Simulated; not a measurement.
Crystal: Ca.

```
CELL_PARAMETERS angstrom
0.00000 2.79420 2.79420
2.79420 0.00000 2.79420
2.79420 2.79420 0.00000
ATOMIC_POSITIONS crystal
Ca 0.00000 0.00000 0.00000
```

Base run:

```yaml
Program: an electronic-structure code
Functional: PBEsol
Potentials_or_basis: all-electron LAPW, scalar-relativistic
Cutoff: 79 eV
Density_cutoff: 317 eV
Basis_error_allowed: 0.001 eV/atom
k_mesh: 8 × 8 × 8
Occupations: fermi-dirac, width 0.05 eV
Spin: no spin polarisation
```

Its results: pressure -1.2 GPa.

After a change of settings the same cell gave: pressure -0.2 GPa. Which change was it?
A. functional from PBEsol to LDA
B. functional from PBEsol to r2SCAN
C. potentials or basis from all-electron LAPW, scalar-relativistic to all-electron LAPW, non-relativistic
D. potentials or basis from all-electron LAPW, scalar-relativistic to all-electron LAPW, inner shells corrected to Dirac's equation

B.

Not every run made on this cell is shown here.

Run times: 10 timed runs behind this took 1.2 to 4.2 s of wall time each (median 1.4 s), on one thread of Arm Neoverse V1 or Intel Xeon Platinum 8488C (Sapphire Rapids). The hosts were shared with other jobs. The program was a development build.
